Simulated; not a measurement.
# SiO2: the cost of one run

Program: an electronic-structure code. Level of theory: DFT PBEsol, scalar-relativistic, plane waves, PAW. These are calculated values, not measurements.

## Step 1: Starting point

Symmetry: P3_221, No. 154, trigonal system. Conventional cell: a = 4.948 Å, b = 4.948 Å, c = 5.441 Å, α = 90.00°, β = 90.00°, γ = 120.00°. Si (site symmetry 2) has 4 O at 1.62 Å as nearest neighbours. O (site symmetry 1) has 2 Si at 1.62 Å as nearest neighbours.

Structure file:

```cif
data_structure
_symmetry_space_group_name_H-M 'P 1'
_symmetry_Int_Tables_number 1
_cell_length_a 4.9483
_cell_length_b 4.9483
_cell_length_c 5.4411
_cell_angle_alpha 90.000
_cell_angle_beta 90.000
_cell_angle_gamma 120.000
_cell_volume 115.38
loop_
_atom_site_label
_atom_site_type_symbol
_atom_site_fract_x
_atom_site_fract_y
_atom_site_fract_z
_atom_site_occupancy
Si1 Si 0.47037 0.00000 0.66667 1
Si2 Si 0.00000 0.47037 0.33333 1
Si3 Si 0.52963 0.52963 0.00000 1
O1 O 0.26689 0.41253 0.21443 1
O2 O 0.58747 0.85436 0.88109 1
O3 O 0.14564 0.73311 0.54776 1
O4 O 0.41253 0.26689 0.78557 1
O5 O 0.85436 0.58747 0.11891 1
O6 O 0.73311 0.14564 0.45224 1
```

This cell was relaxed beforehand with the same method: volume 12.82 Å³/atom, gap on the mesh 5.72 eV.

## Step 2: The reference: the undisturbed cell on the scan's mesh

Input file input.yaml:

```yaml
crystal:
  lattice:
    - [4.9483178022, 0.0, 0.0]
    - [-2.4741589011, 4.2853689227, 0.0]
    - [0.0, 0.0, 5.4411000308]
  atoms:
    - { symbol: Si, position: [0.4703711513, 0.0, 0.6666666667] }
    - { symbol: Si, position: [1.0, 0.4703711513, 0.3333333333] }
    - { symbol: Si, position: [0.5296288487, 0.5296288487, 0.0] }
    - { symbol: O, position: [0.2668850376, 0.4125294015, 0.2144282524] }
    - { symbol: O, position: [0.5874705985, 0.854355636, 0.881094919] }
    - { symbol: O, position: [0.145644364, 0.7331149624, 0.5477615857] }
    - { symbol: O, position: [0.4125294015, 0.2668850376, 0.7855717476] }
    - { symbol: O, position: [0.854355636, 0.5874705985, 0.118905081] }
    - { symbol: O, position: [0.7331149624, 0.145644364, 0.4522384143] }
basis:
  ecutwfc: 420
kpoints:
  mp_grid: { grid: [6, 6, 4] }
hamiltonian:
  xc: pbesol
scf:
  occupations: { method: gaussian, width: 0.05 }
output:
  forces: true
  stress: true
  eigenvalues: true
```

The run is started by

```console
$ dft run input.yaml --threads 2 --pin off --max-ram 5120MiB --backend cpu --events-out ev --progress --plain --runs-dir out
```

Q: Estimate wall time and peak memory on 2 threads of Arm Neoverse V1, shared host.

About 4.3 s, with a peak of 0.35 GiB.
